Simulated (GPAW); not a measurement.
CdO:

```
CELL_PARAMETERS angstrom
3.64389 0.00000 0.00000
-1.82195 3.15571 0.00000
0.00000 0.00000 5.72849
ATOMIC_POSITIONS crystal
Cd 0.33333 0.66667 0.99866
Cd 0.66667 0.33333 0.49866
O 0.33333 0.66667 0.38624
O 0.66667 0.33333 0.88624
```

Measurements of this composition are mostly on another form, of space group No. 225.

Base run:

| Property | Result |
| --- | --- |
| Program | GPAW 26.7.0 |
| Functional | PBEsol |
| Potentials or basis | PAW data sets generated in the run's folder for this functional |
| Cutoff | 800 eV |
| Basis | pw |
| k mesh | 5 × 5 × 3 |
| Occupations | fermi-dirac, width 0.05 eV |
| Spin | spin-orbit coupling, no magnetisation |

Its results: pressure -2.6 GPa; largest force 0.003 eV/Å.

The run is repeated on the same cell with these changes: functional from PBEsol to PW91. What comes out?

Pressure 1.6 GPa; largest force 0.004 eV/Å.

PW91 binds less tightly than PBEsol, so the same cell stands under more pressure.

Caveats: some runs use coarse meshes; spin-orbit coupling was added after a scalar SCF, so levels and gaps hold it while energy, forces, pressure and moments don't.

Wall-clock times with 4 atoms in the input: PBEsol band structure, 97 s; PW91 band structure, 99 s. They ran on one thread of Arm Neoverse V2. Each time covers all that its run computed. The hosts were shared with other jobs, which can slow a run.
